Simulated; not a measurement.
Crystal: HfTe2.

```
Hf Te
1.0
     3.99240    0.00000    0.00000
    -1.99620    3.45752    0.00000
     0.00000    0.00000    7.03236
Hf Te
1 2
Direct
  0.00000 0.00000 0.00000
  0.66667 0.33333 0.75270
  0.33333 0.66667 0.24730
```

The cell is a database's computed one.

Base run:

* Program: an electronic-structure code
* Functional: HSE06
* Potentials or basis: built-in PAW
* Cutoff: 420 eV (not typed: the program's choice for these potentials)
* k mesh: 6 × 6 × 4
* Occupations: fermi-dirac, width 0.05 eV
* Spin: no spin polarisation

Its results: band gap on the k mesh 0.07 eV, indirect (least direct gap 1.13 eV); pressure 0.4 GPa; largest force 0.016 eV/Å.

Q: The run is repeated on the same cell with these changes: functional from HSE06 to PBE0. What comes out?

A: Band gap on the k mesh 0.66 eV, indirect (least direct gap 1.71 eV); pressure 0.5 GPa; largest force 0.009 eV/Å.

Caveats: spin-orbit coupling is left out, which moves the levels of the heavy elements; this functional lacks dispersion, which binds the layers, so the pressure and a relaxed spacing across them are unreliable; the PAW data sets come from PBE, with cores solved anew for the run's functional, which leaves a small shift of forces and pressure; the thresholds are loose for stress.

Wall time of the runs with 3 atoms in the input: PBE0 single point, 66 s; HSE06 band structure, 1.9 min. They ran on one NVIDIA H100 GPU, with 2 threads of AMD EPYC 7R13 (Zen 3). The times give a sense of scale, and aren't a controlled comparison. The hosts were shared, so the times are rough. The program was a development build.
